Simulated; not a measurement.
TiMo: the effect of functional

Crystal: TiMo.

```
CELL_PARAMETERS angstrom
1.61454 -2.39148 0.00000
1.61454 2.39148 0.00000
0.00000 0.00000 4.30666
ATOMIC_POSITIONS crystal
Mo 0.00000 0.00000 0.00000
Ti 0.50000 0.50000 0.50000
```

The cell comes from a database or a generator and needn't be the stable form of this composition.

The cell isn't the ideal one: volume scaled by 1.04.

Alike in all runs:

| Item | Value |
| --- | --- |
| Program | unnamed code |
| Task | single point |
| Potentials or basis | all-electron LAPW, scalar-relativistic |
| Basis error allowed | 0.001 eV/atom |
| k mesh | 10 × 10 × 6 |
| Occupations | fermi-dirac, width 0.05 eV |
| Spin | no spin polarisation |

One run gave: pressure -17.0 GPa. Which functional did it use?
A. LDA
B. r2SCAN
C. PBEsol

A.

```csv
functional,cutoff,pressure (GPa)
LDA,255 eV (chosen from the basis error),-17.0
PBEsol,255 eV (chosen from the basis error),-12.5
r2SCAN,256 eV (chosen from the basis error),-8.4
```

Runs at the PBE level aren't shown here.

Wall times with 2 atoms in the input: LDA single point, 19 s; PBEsol single point, 19 s; r2SCAN single point, 22 s. They ran on one thread of Intel Xeon Platinum 8488C (Sapphire Rapids). This isn't a like-for-like benchmark. The hosts were shared with other jobs. The program was a development build.
